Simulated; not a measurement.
**MgSe: the effect of functional**

The system is MgSe.

```xyz
2
Lattice="0.0000 3.0272 3.0272 3.0272 0.0000 3.0272 3.0272 3.0272 0.0000" Properties=species:S:1:pos:R:3 pbc="T T T"
Se    4.5407    4.5407    4.5407
Mg    0.0000    0.0000    0.0000
```

The cell comes from a database or a generator and needn't be the stable form of this composition.

The cell isn't the ideal one: volume scaled by 1.06.

Alike in all runs:

| Item | Value |
| --- | --- |
| Program | unnamed code |
| Task | single point |
| Potentials or basis | all-electron LAPW, scalar-relativistic |
| Cutoff | 214 eV (chosen from the basis error) |
| Basis error allowed | 0.001 eV/atom |
| k mesh | 8 × 8 × 8 |
| Occupations | fermi-dirac, width 0.05 eV |
| Spin | no spin polarisation |

```csv
functional,gap on the mesh (eV),pressure (GPa)
LDA,2.16,-3.8
PBEsol,2.28,-2.5
r2SCAN,?,?
```

Problem. What does the run with functional r2SCAN give?

Solution. gap on the mesh 3.09 eV; pressure -2.4 GPa.

Wall time of the runs with 2 atoms in the input: PBEsol single point, 8.4 s; r2SCAN single point, 10 s; LDA single point, 11 s. They ran on one thread of Intel Xeon at 2.7 GHz. This isn't a like-for-like benchmark. The hosts were shared, so the times are rough. The program was a development build.
